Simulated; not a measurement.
Working through a band structure of LiHg, space group Pm-3m

Program: an electronic-structure code, Python API.

`lihg.extxyz`
```text
2
Lattice="3.287 0.0 0.0 0.0 3.287 0.0 0.0 0.0 3.287" Properties=species:S:1:pos:R:3 pbc="T T T"
Li    0.00000000    0.00000000    0.00000000
Hg    1.64350000    1.64350000    1.64350000
```

Run as a notebook:

**Cell 1**
```python
import warnings

import dft as az
import numpy as np
```

**Cell 2**
```python
warnings.simplefilter("ignore", az.DeckWarning)
```

**Cell 3**
```python
structure = az.Crystal.from_extxyz("lihg.extxyz")
```

**Cell 4**
```python
# high-symmetry points in fractions of the reciprocal vectors
path = [
    ("G", (0.0, 0.0, 0.0)),
    ("X", (0.0, 0.5, 0.0)),
    ("M", (0.5, 0.5, 0.0)),
    ("G", (0.0, 0.0, 0.0)),
    ("R", (0.5, 0.5, 0.5)),
    ("X", (0.0, 0.5, 0.0)),
]
calc = (
    structure.calculation()
    .functional("pbesol")
    .kpoints(4)
    .occupations(az.OccupationsMethod.METHFESSEL_PAXTON, width=0.3)
    .mixing("broyden")
    .scf(tolerance=1e-05, lower_state_search="standard", algorithm="density_mixing")
    .band_structure([point for _, point in path], intervals=4)
    .scf(extra_bands=6)
)
session = calc.session()
planned = session.plan(threads=1)
done = planned.execute()
r = done.report
```

**Cell 5**
```python
[(site.symbol, site.position_frac.round(4).tolist()) for site in done.lattice.sites]
```
Output:
```text
[(<Element.LI: 'Li'>, [0.0, 0.0, 0.0]), (<Element.HG: 'Hg'>, [0.5, 0.5, 0.5])]
```

**Cell 6**
```python
print("%-22s %14.5f eV" % ("F = E - TS", r["free_energy_ev"]))
print("%-22s %14.5f eV" % ("E", r["internal_energy_ev"]))
print("%-22s %14.5f eV" % ("Harris-Foulkes", r["harris_foulkes_ev"]))
print("%-22s %14.5f eV" % ("Fermi level", r["fermi_energy_ev"]))
```
Output:
```text
F = E - TS               -13872.03772 eV
E                        -13872.04465 eV
Harris-Foulkes           -13872.03772 eV
Fermi level                  10.80525 eV
```

**Cell 7**
```python
bands = done.band_structure()
fermi = bands.fermi_energy_ev
print(f"zero of the bands: {fermi:.3f} eV, the Fermi level found on the SCF mesh")
for spin, channel in enumerate(bands.channels):
    print("channel", spin, "- computed levels within 8 eV of the Fermi level")
    for i, (label, _) in enumerate(path):
        levels = channel.eigenvalues_ev[i * 4] - fermi
        print(f"  {label:3s}", " ".join(f"{e:7.3f}" for e in levels if abs(e) < 8))
```
Output:
```text
zero of the bands: 10.805 eV, the Fermi level found on the SCF mesh
channel 0 - computed levels within 8 eV of the Fermi level
  G    -7.940  -7.570  -7.570  -6.367  -6.367  -6.367   5.447   5.447   5.447
  X    -7.532  -7.444  -6.806  -6.806  -6.326  -4.275  -2.199
  M    -7.503  -7.283  -6.713  -6.713  -5.919  -1.491  -0.777  -0.777   5.684
  G    -7.940  -7.570  -7.570  -6.367  -6.367  -6.367   5.447   5.447   5.447
  R    -7.460  -7.460  -7.460  -5.894  -5.894   1.410   2.710   2.710   2.710   5.485   5.485   5.485
  X    -7.532  -7.444  -6.806  -6.806  -6.326  -4.275  -2.199
```

Reading the output:
- The settings weren't tested for convergence.
- Under cold or Methfessel-Paxton smearing the entropy term is a generalised one and can be negative.
- For a metal this mesh is far too coarse, so the numbers only illustrate the procedure.
- An absolute Fermi energy rests on an arbitrary zero of the periodic potential and has no direct meaning.
- The structure is a deposited one; some such entries were measured under pressure or heat, so a shift against it needn't be the functional's error alone.
- Levels are Kohn-Sham eigenvalues on this mesh, without spin-orbit coupling.
- Timing: 2.1 s on 1 thread of Arm Neoverse N1 (shared host), peak memory 0.32 GiB.

(Lines on the test bed's own set-up are left out of the output.)
